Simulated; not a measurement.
Runs of the program on Au. Symmetry: Im-3m, No. 229, cubic system. Conventional cell: a = 3.315 Å, b = 3.315 Å, c = 3.315 Å, α = 90.00°, β = 90.00°, γ = 90.00°. Around Au (site symmetry m-3m) lie 8 Au at 2.87 Å. This isn't the form of Au at room conditions, which is fcc.

| task | level | potentials or basis | spin | k mesh | cutoff (eV) | smearing | pressure (GPa) |
| --- | --- | --- | --- | --- | --- | --- | --- |
| band structure | r2SCAN | all-electron LAPW, scalar-relativistic | off | 11 × 11 × 11 | 251 | fermi-dirac 0.05 eV | (b) |
| band structure | PBEsol | all-electron LAPW, scalar-relativistic | off | 11 × 11 × 11 | 251 | fermi-dirac 0.05 eV | -8.9 |
| band structure | PBEsol | all-electron LAPW, scalar-relativistic | off | 8 × 8 × 8 | 251 | fermi-dirac 0.05 eV | -9.5 |
| band structure | LDA | all-electron LAPW, scalar-relativistic | off | 11 × 11 × 11 | 251 | fermi-dirac 0.05 eV | -13.1 |
| band structure | PBEsol | all-electron LAPW, relativistic spinors | SOC, no magnetisation | 8 × 8 × 8 | 251 | fermi-dirac 0.05 eV | -10.8 |
| single point | LDA | all-electron LAPW, scalar-relativistic | off | 11 × 11 × 11 | 251 | gaussian 0.1 eV | (a) |

Alike in all rows: cell as given; basis error allowed 0.001 eV/atom.

Task: Fill in the values left out.

Result: (a) -13.0; (b) -4.2.

Caveats: the k mesh is thin for a metal, which can move the energy by tens of meV per atom (some runs).

Not every run made on this cell is shown here.

Wall times: LDA single point, 6.9 s; LDA band structure, 7 s; PBEsol band structure (2 runs), 7.3 to 7.6 s each; r2SCAN band structure, 14 s; PBEsol band structure with spin-orbit coupling, 73 s. They ran on one thread of various Arm Neoverse and Intel Xeon processors. Each time covers all that its run computed. The hosts were shared with other jobs. The program was a development build.
